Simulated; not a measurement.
# SnSe (Fm-3m): further runs

The runs below take SnSe through Born charges, band structure, phonons, single point, equation of state, with PBEsol, PBE, r2SCAN.

All numbers are computed with an electronic-structure code; they aren't measurements. Logs are shortened: lines on timing, memory, paths and dates and some standing lists are left out, and cuts for length are marked.

## 1. Starting point

It takes space group Fm-3m (No. 225, cubic). Conventional cell: a = 6.020 Å, b = 6.020 Å, c = 6.020 Å, α = 90.00°, β = 90.00°, γ = 90.00°. Around Sn (site symmetry m-3m) lie 6 Se at 3.01 Å. Se (site symmetry m-3m) is surrounded by 6 Sn at 3.01 Å.

Measurements of this composition are mostly on another form, of space group No. 62.

## 2. Born charges, PBEsol

The input, input.yaml:

```yaml
crystal:
  lattice:
    - [0.0, 3.01, 3.01]
    - [3.01, 0.0, 3.01]
    - [3.01, 3.01, 0.0]
  atoms:
    - { symbol: Sn, position: [0.0, 0.0, 0.0] }
    - { symbol: Se, position: [0.5, 0.5, 0.5] }
kpoints:
  mp_grid: { grid: [8, 8, 8] }
scf:
  occupations: { method: fixed }
hamiltonian:
  xc: pbesol
  pseudopotentials: { kind: all_electron, datasets: crystal }
output: {}
dielectric: {}
```

Potentials or basis: all-electron PAW datasets made for the crystal.

The run is started by

```bash
$ dft run input.yaml --threads 1 --pin off --max-ram 3072MiB --backend cpu --events-out ev --progress --plain --runs-dir out
```

Log:

```text
Warning: RAYON_NUM_THREADS=1 ignored (pool sized by the plan → 1); use --threads N
hamiltonian.pseudopotentials.datasets: crystal makes datasets for this crystal and solves the spheres of its atoms anew in each pass: cutoff 270.0 eV, the density's 1080.0 eV; for an error of 0.50 meV an atom under PBE, 1.0 meV for the cell; an energy difference from a run of another recipe may be off by several times the error for the cell, under r2SCAN by more, where some 0.1 meV an atom stays at smaller errors; in a run that uses the all-electron wave functions in the spheres, carries its plane waves along with the cell (elastic.basis: deformed) or is on a recipe of such a run or, without exact exchange, of a hybrid, they include no finite-basis correction of the energy (for plane waves above the cutoff): energies differ from those of runs with it by up to 1.1 meV an atom at a dataset_error of 0.2 meV (4 under r2SCAN), and by more at a larger error or with an open f shell (one dataset_recipe, of a run without it, keeps both alike, but for a hybrid, which always has it); Se in spheres of 1.376 Å, 6 of its electrons in bands; Sn in spheres of 1.376 Å, 14 of its electrons in bands
Engine: dft, x86_64-unknown-linux-gnu
Pseudopotentials: kind: all_electron
Pseudopotential: Sn, paw, valence charge 14, recommended cutoff 270 eV (normal), crystal/all_electron/pbesol/scalar/gaussian/Sn, Koelling and Harmon's equation, gaussian nucleus
Pseudopotential: Se, paw, valence charge 6, recommended cutoff 270 eV (normal), crystal/all_electron/pbesol/scalar/gaussian/Se, Koelling and Harmon's equation, gaussian nucleus
Functional definition: PBEsol
  exchange = pbesol_x
  correlation = pbesol_c
davidson cushion auto → on  (no smearing: the cushion is to keep the highest requested band from converging to the state above it; pin scf.eigensolver.cushion to override)
Crystal: 2 atoms, lattice volume = 54.542 Å³
Basis set: ecut = 270 eV, 537 PW (Γ), exchange–correlation on 48×48×48 points (8 copies of the dense FFT grid, shifted against one another)
Bands: 14, of which v1, the nominal top of the filled ones, is band 10 counted from 1 (9 counted from 0)
Symmetry: 48 space group operations
k-points: 59 of 512 (irreducible under 8 space group operations, time reversal used)
Non-local potential: Sn, projectors of the file, l = 0: 1, l = 1: 1, l = 2: 2
Non-local potential: Se, projectors of the file, l = 0: 1, l = 1: 1
PAW form: soft (Blöchl's): semilocal exchange-correlation on the pseudo side does not see the compensation charge
PAW one-centre angular grid: Sn, 590 points (default); XC on its mesh's 1863 points in the sphere
PAW one-centre angular grid: Se, 110 points (default); XC on its mesh's 1903 points in the sphere
Initial density: superposition of atomic densities (neutral atoms: chi_scale 0, normalization atom)
Initial wavefunctions: pseudopotential atomic-orbital guess
Functional: x = pbesol(κ = 0.804, μ = 0.12345679012345678), c = pbesol(β = 0.046)
iter 1 solved again at ethr=2.96e-3 eV; its pass at ethr=1.00e-1 eV (dr2=5.92e-1 eV) is discarded
SCF iter   1: F=—  HF=-234096.884205 eV  |F-HF|=—  |Δ(HF+E_count)|=         —  Δρ=2.15e-2  dr2=5.99e-1  ethr=2.96e-3  ⟨swp⟩=3.2  Hψ=4923  notcnv=0
preconditioner: auto → none  [insulator: Δε(μ)=0.477 eV  Ē_g=17.034 eV  n_scr=14 (ndim 8)  ℏωp=22.5 eV  f_vac=0.000  ε∞_Penn≈2.7]
SCF iter   2: F=—  HF=-234096.720723 eV  |F-HF|=—  |Δ(HF+E_count)|=   1.63e-1  Δρ=9.53e-3  dr2=6.29e-2  ethr=2.96e-3  ⟨swp⟩=3.0  Hψ=2264  notcnv=0
SCF iter   3: F=—  HF=-234096.701902 eV  |F-HF|=—  |Δ(HF+E_count)|=   1.88e-2  Δρ=3.74e-3  dr2=6.50e-3  ethr=3.15e-4  ⟨swp⟩=3.0  Hψ=2501  notcnv=0
iter 4 solved again at ethr=5.89e-7 eV; its pass at ethr=3.25e-5 eV (dr2=1.18e-4 eV) is discarded
SCF iter   4: F=—  HF=-234096.700919 eV  |F-HF|=—  |Δ(HF+E_count)|=   9.83e-4  Δρ=4.56e-4  dr2=1.16e-4  ethr=5.89e-7  ⟨swp⟩=3.1  Hψ=3959  notcnv=0
SCF iter   5: F=—  HF=-234096.700944 eV  |F-HF|=—  |Δ(HF+E_count)|=   2.56e-5  Δρ=8.77e-5  dr2=7.01e-6  ethr=5.80e-7  ⟨swp⟩=2.1  Hψ=1895  notcnv=0  defer=2
SCF iter   6: F=—  HF=-234096.700940 eV  |F-HF|=—  |Δ(HF+E_count)|=   4.02e-6  Δρ=3.22e-5  dr2=3.90e-7  ethr=3.51e-8  ⟨swp⟩=3.1  Hψ=2999  notcnv=0  defer=2
SCF iter   7: F=—  HF=-234096.700940 eV  |F-HF|=—  |Δ(HF+E_count)|=   2.35e-7  Δρ=7.37e-6  dr2=3.16e-8  ethr=1.95e-9  ⟨swp⟩=3.1  Hψ=2177  notcnv=0  defer=2
SCF iter   8: F=—  HF=-234096.700940 eV  |F-HF|=—  |Δ(HF+E_count)|=   1.04e-8  Δρ=1.79e-6  dr2=2.67e-9  ethr=1.58e-10  ⟨swp⟩=2.1  Hψ=1893  notcnv=0  defer=3
SCF iter   9: F=-234096.700940 eV  HF=-234096.700940 eV  |F-HF|=0.00e0  |Δ(HF+E_count)|=  8.73e-11  Δρ=1.03e-7  dr2=1.39e-11  ethr=1.34e-11  ⟨swp⟩=3.1  Hψ=2269  notcnv=0  defer=3
SCF 1 converged in 9 iterations: F = -234096.700940 eV  dr2 = 1.39e-11
the response reads at least the filled bands of the reference SCF and the lowest empty band at each k-point, and that SCF's band table does not vouch for those bands. The notice of the band table in this run's record says why
NSCF: frozen V_eff on 54 k-points
DFPT response loops at Γ: preconditioner auto → none (the input reference at scf.mixing.eps_inf says where Resta's filter doesn't serve); β = 0.50; Broyden in place of MSR1
WARN: field response: the 8×8×8 k-mesh looks too coarse for the field response at k = (0.0000, 0.0000, -0.5000), direct gap 0.650 eV: take ε∞, Z* and everything formed from them as unconverged in the mesh. The response there varies over an interband length of 9.94 Å as this mesh's differences read it, which a coarse mesh reads short; the mesh's real-space period, 34.1 Å, is under 14 times that, 139.2 Å: points inside a basis were not begun: none includes the bands' part inside the spheres of datasets made for the crystal; else type a denser kpoints.mp_grid, and compare
SCF converged after 9 iterations
Free energy (F): -234096.700940 eV
Harris-Foulkes:  -234096.700940 eV  (|F-HF|=0.00e0)
Internal energy: -234096.700940 eV  (E = F + TS)
E sigma→0 (E₀):  -234096.700940 eV
Past the cutoff: waves up to 1.5 times it would add -0.000184 eV an atom, which no energy here includes
By the cutoff:   a pressure is off by up to 0.011 GPa (6 times that energy over an atom's volume, and 0.004 GPa: a bound that held against runs at twice the plane waves)
Past the cutoffs: a stress includes 0.0003 GPa for waves and charges beyond them
In the spheres:  the bands' charges fall short by 1.1e-6 e at most (sound up to 1e-3)
Fermi energy:    10.571745 eV
--- Per-component energies (eV) ---
  E_band       = -58.072189
  E_kinetic    = 182.478145
  E_local      = -1205.468100  (includes V_loc(G=0)·N_el)
  E_nonlocal   = 196.014418
  E_hartree    = 567.172346
  E_xc         = -123.500192
  E_vxc        = -152.396599  (∫ρ·V_xc dr)
  E_paw        = -235803.201973  (= ΣΔE_a)
  E_vpaw       = -3793.957694  (= ΣTr[D̂ρ^β])
  E_ewald      = -1491.108555
  E_smearing   = -0.000000  (= −TS)
  E_closure    = 3580.912971  (closes the sum)
  Σ components = -234096.700940   (vs F -234096.700940, Δ=0.00e0)
  The terms above E_closure are by the made datasets' own strengths, without shells solved beside the bands.
--- Band table (eV; the first three rows and the last of 59) ---
  k-point 0: bands = ["-10.8534", "-10.8534", "-10.8534", "-10.8533", "-10.8533", "-3.2253", "5.5458", "8.4738", "8.4738", "8.4738", "14.9438", "14.9438", "14.9438", "16.4655"]
  k-point 1: bands = ["-10.8545", "-10.8545", "-10.8530", "-10.8514", "-10.8514", "-3.1157", "4.9735", "8.4930", "8.4930", "8.9209", "14.0580", "14.2145", "14.2145", "16.4231"]
  k-point 2: bands = ["-10.8574", "-10.8574", "-10.8521", "-10.8468", "-10.8468", "-2.8203", "3.8985", "8.5588", "8.5588", "9.6499", "12.7572", "13.0659", "13.0659", "16.7057"]
  k-point 58: bands = ["-10.8732", "-10.8523", "-10.8479", "-10.8479", "-10.8354", "-1.9806", "3.7220", "5.9287", "5.9287", "9.8523", "12.1076", "15.3655", "15.3655", "17.8232"]
--- Dielectric response (ions clamped): 1 representative field direction + reference, on 59 of 512 k-points (Σ response iterations 10) ---
  k mesh reduced under 8 symmetry operations, with k and −k counted as one. Each operation leaves every solved perturbation unchanged. A smaller set is not considered because the run solves the response to a homogeneous field
  ε∞ (high-frequency dielectric tensor):
       53.971276    -0.000000     0.000000
        0.000000    53.971276    -0.000000
       -0.000000    -0.000000    53.971276
  Born effective charges Z* (e; rows j = field, columns β = displacement):
    site 0:
         6.37959    0.00000    0.00000
         0.00000    6.37959    0.00000
         0.00000   -0.00000    6.37959
    site 1:
        -6.37959   -0.00000   -0.00000
        -0.00000   -6.37959   -0.00000
        -0.00000    0.00000   -6.37959
  Z* charge neutrality: 1.340e-5 e pre-enforcement
  k-mesh period / interband length: 34.1 Å / 9.94 Å = 3.42 at k = (0.0000, 0.0000, -0.5000), direct gap 0.650 eV — UNDER 14: by this measure the k-mesh is too coarse for the response
```

It took 25 s on 1 thread of Intel Xeon Platinum 8488C (Sapphire Rapids), shared host; peak memory 0.64 GiB.

Results:

```
Free energy            : -234096.7009 eV
Band gap on the k mesh : 0.65 eV, direct
```

Caveat: the program warned that the printed levels may be off, so bands, gaps and densities of states are rough; spin-orbit coupling is left out, which moves the levels of the heavy elements. A k mesh can miss the band edges.

## 3. Band structure, PBEsol

The input, input.yaml:

```yaml
crystal:
  lattice:
    - [0.0, 3.01, 3.01]
    - [3.01, 0.0, 3.01]
    - [3.01, 3.01, 0.0]
  atoms:
    - { symbol: Sn, position: [0.0, 0.0, 0.0] }
    - { symbol: Se, position: [0.5, 0.5, 0.5] }
kpoints:
  mp_grid: { grid: [8, 8, 8] }
  band_path:
    path:
      - [0.0, 0.0, 0.0]
      - [0.5, 0.0, 0.5]
      - [0.5, 0.25, 0.75]
      - [0.375, 0.375, 0.75]
      - [0.0, 0.0, 0.0]
      - [0.5, 0.5, 0.5]
      - [0.625, 0.25, 0.625]
      - [0.5, 0.25, 0.75]
    npoints: 6
scf:
  occupations: { method: fermi_dirac, width: 0.05 }
hamiltonian:
  xc: pbesol
  pseudopotentials: { kind: all_electron, lapw: { basis_error: 0.001 } }
output:
  forces: true
  stress: true
  eigenvalues: true
```

Potentials or basis: all-electron LAPW, scalar-relativistic.

The run is started by

```bash
$ dft run input.yaml --threads 1 --pin off --max-ram 3072MiB --backend cpu --events-out ev --progress --plain --runs-dir out
```

Run time: 8.8 s. Hardware: 1 thread of Intel Xeon Platinum 8488C (Sapphire Rapids), shared host; peak memory 0.33 GiB.

It converged, with:

```
Free energy             : -234096.7018 eV
Pressure                : -1.9 GPa
Band gap along the path : 0.29 eV, direct
```

Levels at the corners of the path, in eV from the valence-band top:
```csv
point,band 19,band 20,band 21,band 22,band 23,band 24,band 25,band 26,band 27,band 28
Γ,-13.85,-5.08,-2.15,-2.15,-2.15,4.32,4.32,4.32,5.84,5.84
X,-12.64,-6.01,-5.47,-3.61,-3.61,2.95,5.35,5.35,5.96,10.51
W,-12.61,-6.90,-4.70,-4.70,-0.77,1.48,4.74,4.74,7.20,7.20
K,-12.64,-7.00,-5.06,-3.14,-2.46,3.22,3.62,5.24,5.32,9.82
Γ,-13.85,-5.08,-2.15,-2.15,-2.15,4.32,4.32,4.32,5.84,5.84
L,-12.91,-8.05,-1.91,-1.91,-0.06,0.59,1.25,1.25,8.15,10.08
U,-12.64,-7.00,-5.06,-3.14,-2.46,3.22,3.62,5.24,5.32,9.82
W,-12.61,-6.90,-4.70,-4.70,-0.77,1.48,4.74,4.74,7.20,7.20
```

Caveat: spin-orbit coupling is left out, which moves the levels of the heavy elements.

[end of part 1 of 2]
